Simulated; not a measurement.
A plane-wave DFT run (scalar-relativistic PAW potentials unless the input names others): input and command.

```yaml
crystal:
  lattice:
    - [2.16536669, 0.0, 0.0]
    - [-1.08268335, 1.87526256, 0.0]
    - [0.0, 0.0, 2.64206365]
  atoms:
    - { symbol: Al, position: [0.0, 0.0, 0.0] }
    - { symbol: Al, position: [0.3333333333, 0.6666666667, 0.3516614961] }
    - { symbol: Al, position: [0.6666666667, 0.3333333333, 0.6483385039] }
    - { symbol: Cu, position: [0.3333333333, 0.6666666667, 0.8404793746] }
    - { symbol: Cu, position: [0.6666666667, 0.3333333333, 0.1595206254] }
basis:
  ecutwfc: 420
kpoints:
  mp_grid: { grid: [12, 12, 8] }
hamiltonian:
  xc: pbe
scf:
  occupations: { method: gaussian, width: 0.1 }
  max_iter: 80
output:
  forces: true
  eigenvalues: true
  stress: true
```

```bash
dft run input.yaml --threads 1 --pin off --max-ram 2560MiB --backend cpu --events-out ev --progress --plain --runs-dir out
```

Abridged log:
```
Basis set: ecut = 420 eV, 225 PW (Γ), exchange–correlation on 30×30×36 points (8 copies of the dense FFT grid, shifted against one another)
Bands: 29, of which v1, the nominal top of the filled ones, is band 24 counted from 1 (23 counted from 0)
Symmetry: 12 space group operations
k-points: 131 of 1152
SCF iter   1: F=—  HF=-14430.858427 eV  |F-HF|=—  |Δ(HF+E_count)|=         —  Δρ=9.84e-1  dr2=3.63e1  ethr=1.77e-3  ⟨swp⟩=26.5  Hψ=50603  notcnv=0
SCF iter   2: F=—  HF=-14458.217409 eV  |F-HF|=—  |Δ(HF+E_count)|=    2.74e1  Δρ=4.62e-1  dr2=7.69e0  ethr=1.77e-3  ⟨swp⟩=18.0  Hψ=31071  notcnv=1  defer=162
SCF iter   3: F=—  HF=-14468.896359 eV  |F-HF|=—  |Δ(HF+E_count)|=    1.07e1  Δρ=2.01e-1  dr2=1.54e0  ethr=1.77e-3  ⟨swp⟩=9.0  Hψ=20503  notcnv=0  defer=158
SCF iter   4: F=—  HF=-14470.789151 eV  |F-HF|=—  |Δ(HF+E_count)|=    1.89e0  Δρ=8.51e-2  dr2=9.75e-1  ethr=1.77e-3  ⟨swp⟩=8.6  Hψ=18225  notcnv=0  defer=160
SCF iter   5: F=—  HF=-14470.451827 eV  |F-HF|=—  |Δ(HF+E_count)|=   3.37e-1  Δρ=1.59e-2  dr2=2.61e-2  ethr=1.77e-3  ⟨swp⟩=8.2  Hψ=13970  notcnv=0  defer=175
SCF iter   6: F=—  HF=-14470.453868 eV  |F-HF|=—  |Δ(HF+E_count)|=   2.04e-3  Δρ=2.65e-3  dr2=6.90e-4  ethr=5.56e-5  ⟨swp⟩=9.3  Hψ=13679  notcnv=0  defer=162
SCF iter   7: F=—  HF=-14470.454807 eV  |F-HF|=—  |Δ(HF+E_count)|=   9.39e-4  Δρ=6.70e-4  dr2=5.78e-5  ethr=1.47e-6  ⟨swp⟩=11.6  Hψ=18298  notcnv=1  defer=162
SCF iter   8: F=—  HF=-14470.454767 eV  |F-HF|=—  |Δ(HF+E_count)|=   3.97e-5  Δρ=2.45e-4  dr2=8.24e-6  ethr=1.23e-7  ⟨swp⟩=9.2  Hψ=12729  notcnv=6  defer=162
SCF iter   9: F=-14470.454768 eV  HF=-14470.454768 eV  |F-HF|=1.30e-8  |Δ(HF+E_count)|=   6.65e-7  Δρ=8.04e-6  dr2=2.41e-9  ethr=1.00e-12  ⟨swp⟩=18.4  Hψ=130643  notcnv=0
Error: refused after 9 iterations: one_centre_occupation = 3.21e0 (threshold 2.00e0); read on the Al atom at site 0 (counted from 0), in its partial waves of l = 2. The loop had accepted its state. The figure is how many electrons the atom's PAW partial-wave expansion lays in one spin orbital inside its sphere. Of a state that the partial waves describe, at an atom whose sphere does not reach far into another's, it is at most what a level can hold: about one, and more with the corrected tetrahedra; the threshold leaves room over one. Most likely the run has filled a ghost state, a level that t ...
```

Q: The run was meant for a cell not far from equilibrium. What should be changed?

A: The fault is a lattice far too small (lattice vectors times 0.529). Setting it back cures it. The SCF loop closed, but the program refused the state that it reached. A reference run of the cell with lattice vectors 4.0920 0.0000 0.0000; -2.0460 3.5437 0.0000; 0.0000 0.0000 4.9928 Å and the atoms in their places converged, and the end of its own relaxation has pressure 3.76 GPa, largest force 0.004 eV/Å, no gap on the mesh (its cell was held, or driven to that pressure on purpose).

Time: 6.8 s on 1 thread of Intel(R) Xeon(R) 6975P-C (Granite Rapids), on a shared host, peak memory 0.36 GiB.